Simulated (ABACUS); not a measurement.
Crystal: SiC (Moissanite 3C).

```xyz
2
Lattice="0.0000 2.1790 2.1790 2.1790 0.0000 2.1790 2.1790 2.1790 0.0000" Properties=species:S:1:pos:R:3 pbc="T T T"
Si    0.0000    0.0000    0.0000
C     1.0895    1.0895    1.0895
```

Base run:

| Item | Value |
| --- | --- |
| Program | ABACUS 3.10.1 |
| Functional | PBE |
| Potentials or basis | PseudoDojo NC SR 0.5 PBE standard |
| Cutoff | 1116 eV |
| Density cutoff | 4463 eV |
| Basis | plane waves |
| k mesh | 8 × 8 × 8 |
| Occupations | fermi-dirac, width 0.05 eV |
| Spin | no spin polarisation |

Its results: band gap on the k mesh 1.36 eV, indirect (least direct gap 4.55 eV); pressure 3.2 GPa.

**Question.** The run is repeated on the same cell with these changes: functional from PBE to rPW86PBE; potentials or basis from PseudoDojo NC SR 0.5 PBE standard to PseudoDojo NC SR 0.5 PBE stringent. What comes out?

**Answer.** Band gap on the k mesh 1.65 eV, indirect (least direct gap 4.80 eV); pressure 8.8 GPa.

Caveats: the potentials were made for another functional, which shifts forces and pressure (some runs).

A k mesh can miss the band edges.

Not every run made on this cell is shown here.

Wall-clock times with 2 atoms in the input: PBE band structure, 3.4 s on 4 MPI ranks of Intel Xeon Platinum 8488C (Sapphire Rapids); rPW86PBE band structure, 5.6 s on 4 MPI ranks of Intel Xeon Platinum 8259CL (Skylake/Cascade Lake). This isn't a like-for-like benchmark. The hosts were shared with other jobs, which can slow a run.
